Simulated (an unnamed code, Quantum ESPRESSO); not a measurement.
**One calculation of NiS, 3 ways**

```
Ni S
1.0
     3.42500    0.00000    0.00000
    -1.71250    2.96614    0.00000
     0.00000    0.00000    5.34000
Ni S
2 2
Cartesian
  0.0000 0.0000 2.6700
  0.0000 0.0000 0.0000
  1.7125 0.9887 4.0050
  0.0000 1.9774 1.3350
```

Alike in all runs: task band structure; functional PBEsol; k mesh 9 × 9 × 5; occupations fermi-dirac, width 0.05 eV; collinear spin, ferromagnetic start; no spin-orbit coupling. Pressure is positive in compression and, in plane waves, holds the error of the finite cutoff, which the unnamed code's Pulay term estimates and takes out.

| program and potentials | plane-wave cutoff (eV) | notes | pressure (GPa) | net moment per atom (μB) |
| --- | --- | --- | --- | --- |
| unnamed code, all-electron LAPW, scalar-relativistic | - | - | -8.44 | 0.00 |
| Quantum ESPRESSO, PseudoDojo 0.4.1 SR PBEsol standard | 1333 | - | -8.56 | 0.00 |
| unnamed code, PAW datasets made for the crystal | 300 | - | -8.45 | 0.00 |

The pressure spans -8.56 (Quantum ESPRESSO, PseudoDojo 0.4.1 SR PBEsol standard) to -8.44 GPa (unnamed code, all-electron LAPW, scalar-relativistic), with all-electron results at -8.44. All agree on the net moment per atom. The state is the one that the start led to, which needn't be the lowest.

The functional is the same throughout but for its coding, so the spread measures potentials, basis and numerics; runs on potential files found faulty are left out.

Wall time of the runs with 4 atoms in the input: PBEsol band structure in the unnamed code (2 runs), 98 s to 1.7 min each on 4 threads of Intel Xeon at 2.5 GHz (Skylake/Cascade Lake). Each time covers all that its run computed. The hosts were shared, and the unnamed code was a development build. Quantum ESPRESSO was version 7.5.
